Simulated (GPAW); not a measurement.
The system is SbAs.

```
CELL_PARAMETERS angstrom
2.03271 1.17359 3.71659
-2.03271 1.17359 3.71659
0.00000 -2.34718 3.71659
ATOMIC_POSITIONS crystal
Sb 0.77090 0.77090 0.77090
As 0.22910 0.22910 0.22910
```

The cell is a database's computed one.

* Program: GPAW 26.7.0
* Task: single point
* Functional: PBE
* Potentials or basis: GPAW PAW data sets (gpaw-data 1.2.1)
* Cutoff: 600 eV
* Basis: pw
* k mesh: 8 × 8 × 8
* Occupations: fermi-dirac, width 0.05 eV
* Spin: no spin polarisation

On this cell: pressure 1.0 GPa; largest force 0.161 eV/Å; band gap on the k mesh none (metal or under the smearing width).

The same run follows on a disturbed copy (atoms moved at random, drawn with an rms of 0.05 Å):

```
CELL_PARAMETERS angstrom
2.03271 1.17359 3.71659
-2.03271 1.17359 3.71659
0.00000 -2.34718 3.71659
ATOMIC_POSITIONS crystal
Sb 0.77321 0.74806 0.78539
As 0.22505 0.23383 0.22833
```

Q: What changes?

A: The energy (extrapolated to zero smearing) moves by +6.9 meV/atom; pressure 0.7 GPa; largest force 0.361 eV/Å; band gap on the k mesh none (metal or under the smearing width).

Forces in eV/Å, atoms in the order of the input:
```
Sb  -0.276  0.218 -0.081
As   0.276 -0.218  0.081
```

Stress tensor (GPa, compression positive):
```
 1.49 -0.57  1.28
-0.57  0.68 -1.04
 1.28 -1.04  0.05
```

Of two timed runs behind this (PBE single point; inputs of 2 atoms), the shorter took 38 s of wall time and the longer 2.4 min, on one thread of Arm Neoverse V1. The hosts were shared with other jobs, which can slow a run.
